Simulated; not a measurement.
Runs of the program on Cs. The structure is cubic, space group Im-3m (No. 229). Conventional cell: a = 6.257 Å, b = 6.257 Å, c = 6.257 Å, α = 90.00°, β = 90.00°, γ = 90.00°.

```tsv
level	pressure (GPa)	relaxed volume (Å³/atom)
RPBE	0.0	131.57
revPBE	0.0	(b)
BLYP	0.0	122.48
LDA	0.0	96.45
PBE	0.0	(a)
PBEsol	0.0	109.30
```

Alike in all rows: task relaxation of cell and atoms; potentials or basis all-electron LAPW, scalar-relativistic; no spin polarisation; cell relaxed; k mesh 6 × 6 × 6; smearing fermi-dirac 0.05 eV; basis error allowed 0.001 eV/atom.

Fill in the values left out.

(a) 117.24; (b) 129.46.

Caveats: the volume moved by over 15 % (some runs).

Timing: 6 timed runs behind this took 1.8 to 3.9 s of wall time each (median 2.7 s), on one thread of Arm Neoverse V1. The hosts were shared, and the program was a development build.
